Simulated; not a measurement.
## PbS: the effect of functional

Crystal: PbS.

```
Pb S
1.0
     4.08970    0.00000    0.00000
    -2.04485    3.54178    0.00000
     0.00000    0.00000    3.78817
Pb S
1 1
Direct
  0.00000 0.00000 0.00000
  0.66667 0.33333 0.50000
```

Measurements of this composition are mostly on another form, of space group No. 225.

Alike in all runs:

| Quantity | Value |
| --- | --- |
| Program | unnamed code |
| Task | band structure |
| Potentials or basis | all-electron LAPW, scalar-relativistic |
| Cutoff | 170 eV (chosen from the basis error) |
| Basis error allowed | 0.001 eV/atom |
| k mesh | 8 × 8 × 7 |
| Occupations | fermi-dirac, width 0.05 eV |
| Spin | no spin polarisation |

One run gave: pressure -2.8 GPa. Which functional did it use?
A. LDA
B. PBEsol
C. r2SCAN

B.

```tsv
functional	pressure (GPa)
LDA	-4.4
PBEsol	-2.8
r2SCAN	-0.9
```

Runs at the PBE level aren't shown here.

Wall time of the runs with 2 atoms in the input: r2SCAN band structure, 25 s; LDA band structure, 26 s; PBEsol band structure, 27 s. They ran on one thread of Intel Xeon at 2.7 GHz. Each time covers all that its run computed. The hosts were shared with other jobs. The program was a development build.
